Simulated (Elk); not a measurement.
Runs of Elk 11.2.3 (patched build) on BaS. Symmetry: Fm-3m, No. 225, cubic system. The conventional cell has a = 6.388 Å, b = 6.388 Å, c = 6.388 Å, α = 90.00°, β = 90.00°, γ = 90.00°. Ba (site symmetry m-3m) has 6 S at 3.19 Å as nearest neighbours. S (site symmetry m-3m) is surrounded by 6 Ba at 3.19 Å. 

| task | level | potentials or basis | band path | tasks | muffin-tin radii | gmaxvr | lmaxapw | rgkmax | gap on the mesh (eV) |
| --- | --- | --- | --- | --- | --- | --- | --- | --- | --- |
| band structure | PBE | APW+lo | G-X-W-K-G-L-U-W-L-K | [0, 21] | S 2.2, Ba 2.8 bohr | 14 | 9 | 8 | (a) |
| band structure | LDA | APW+lo | G-X-W-K-G-L-U-W-L-K | [0, 21] | S 2.2, Ba 2.8 bohr | 14 | 9 | 8 | 2.07 |
| band structure | PBEsol | APW+lo | G-X-W-K-G-L-U-W-L-K | [0, 21] | S 2.2, Ba 2.8 bohr | 14 | 9 | 8 | 2.14 |
| band structure | TB-mBJ | APW+lo | G-X-W-K-G-L-U-W-L-K | [0, 21] | S 2.2, Ba 2.8 bohr | 14 | 9 | 8 | 3.28 |

Alike in all rows: no spin polarisation; cell as given; k mesh 7 × 7 × 7; smearing fermi-dirac 0.05 eV.

Question: Fill in the values left out.

Answer: (a) 2.27.

Caveats: spin-orbit coupling is left out, which moves the levels of the heavy elements; this is a model potential without an energy functional, so only levels have meaning (some runs).

A k mesh can miss the band edges, and the runs leave out spin-orbit coupling on Ba.

Wall times with 2 atoms in the input: LDA band structure, 13 s; PBEsol band structure, 15 s; PBE band structure, 16 s; TB-mBJ band structure, 89 s. They ran on 2 threads of Arm Neoverse V1. Launch command: `OMP_NUM_THREADS=2 elk`. Each time covers all that its run computed. The hosts were shared, so the times are rough.
